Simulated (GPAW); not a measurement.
Crystal: SiO2.

```
CELL_PARAMETERS angstrom
5.06052 0.00000 0.00000
-2.53026 4.38254 0.00000
0.00000 0.00000 5.54135
ATOMIC_POSITIONS crystal
Si 0.50000 0.00000 0.00000
Si 0.50000 0.50000 0.66667
Si 0.00000 0.50000 0.33333
O 0.20861 0.79139 0.16667
O 0.41721 0.20861 0.83333
O 0.20861 0.41721 0.50000
O 0.79139 0.20861 0.16667
O 0.58279 0.79139 0.83333
O 0.79139 0.58279 0.50000
```

The cell comes from a database or a generator and needn't be the stable form of this composition.

- Program: GPAW 26.7.0
- Task: relaxation of cell and atoms
- Functional: PBEsol
- Dispersion: D3
- Potentials or basis: PAW data sets generated in the run's folder for this functional
- Cutoff: 800 eV
- Basis: pw
- k mesh: 4 × 4 × 3
- Occupations: fermi-dirac, width 0.05 eV
- Spin: no spin polarisation

At the start: pressure 4.9 GPa; volume 13.66 Å³/atom.

Task: Where does the relaxation end?

Result: Over 5 steps the energy falls by 6.4 meV/atom and the volume is 13.92 Å³/atom (+1.9 %); space group P6_422 (No. 181, to 0.05 Å).

Step by step:
```tsv
step	energy change (eV)	largest force (eV/Å)	pressure (GPa)	volume (Å³)
1	0.0000	0.3507	4.90	122.90
2	-0.0166	0.2834	4.17	123.14
3	-0.0535	0.0394	0.78	124.36
4	-0.0539	0.0389	0.72	124.41
5	-0.0577	0.0052	-0.01	125.29
```

Final structure:
```
CELL_PARAMETERS angstrom
5.09242 0.00000 0.00000
-2.54621 4.41017 0.00000
0.00000 0.00000 5.57872
ATOMIC_POSITIONS crystal
Si 0.50000 0.00000 0.00000
Si 0.50000 0.50000 0.66666
Si 0.00000 0.50000 0.33334
O 0.20643 0.79359 0.16666
O 0.41284 0.20641 0.83334
O 0.20641 0.41282 0.50000
O 0.79357 0.20641 0.16666
O 0.58716 0.79359 0.83334
O 0.79359 0.58718 0.50000
```

Caveat: the k mesh is coarse; the real-space grid changes only in steps as the cell moves.

Cost: the PBEsol+D3 cell relaxation behind this (9 atoms in its input) took 6.3 min of wall time on one thread of Arm Neoverse V1. The host was shared with other jobs.
